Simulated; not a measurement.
## CrN under changes of volume

One of the cells (7.972 Å³/atom); the others are scaled copies at fixed shape and fractional positions:

```
Cr N
1.0
     2.67179    0.00000    0.00000
    -1.33589    2.31383    0.00000
     0.00000    0.00000    2.57894
Cr N
1 1
Direct
  0.66667 0.33333 0.50000
  0.33333 0.66667 0.00000
```

The cell comes from a database or a generator and needn't be the stable form of this composition.

* Program: an electronic-structure code
* Functional: r2SCAN
* Potentials or basis: built-in PAW
* Cutoff: 500 eV (not typed: the program's choice for these potentials)
* k mesh: 11 × 11 × 10
* Occupations: fermi-dirac, width 0.05 eV
* Spin: collinear spin, ferromagnetic start
* Starting moments: [3.0, 0.0] μB

| volume (Å³/atom) | energy over the lowest point (meV/atom) | pressure (GPa) | moment (μB per cell) |
| --- | --- | --- | --- |
| 7.493 | ? | ? | ? |
| 7.653 | 14.35 | 15.6 | 0.34 |
| 7.812 | 3.15 | 7.0 | 0.39 |
| 7.972 | 0.00 | -0.6 | 0.45 |
| 8.131 | 4.00 | -7.3 | 0.50 |
| 8.290 | 14.42 | -13.2 | 0.57 |
| 8.450 | 30.29 | -17.8 | 0.69 |

What does the run at 7.493 Å³/atom give?

Energy over the lowest point 34.50 meV/atom; pressure 25.2 GPa; moment 0.29 μB per cell.

Worked out: A Birch-Murnaghan fit of order 3 (a polynomial in V^(-2/3)) to the other rows has its minimum at 7.96 Å³/atom with B0 = V·E''(V) = 363 GPa and B' = 5.4 at fixed shape and positions, which overstates the stiffness. It gives 34.97 meV/atom at 7.493 Å³/atom, against the run's 34.50, and -dE/dV = 25.7 GPa, against 25.2. A parabola through the other rows of the moment, of slope 0.114 μB per Å³/atom there, extrapolates to 0.32 μB, against the run's 0.29.

Energies are extrapolated to zero smearing.

Caveats: the magnetic or orbital state may not be the lowest; the PAW data sets come from PBE, with cores solved anew for the run's functional, which leaves a small shift of forces and pressure; a cell with one magnetic atom can't hold antiferromagnetic order, which such compounds often take (some runs); the starting moments weren't kept (some runs).

Run times: 7 timed runs behind this (r2SCAN single point; inputs of 2 atoms) took 10 to 14 s of wall time each (median 12 s), on 2 threads of AMD EPYC 7R13 (Zen 3). Launch command: `dft run input.yaml --threads 2 --pin off --max-ram 5632MiB --backend cpu --events-out ev --progress --plain --runs-dir out`. The hosts were shared, and the program was a development build.
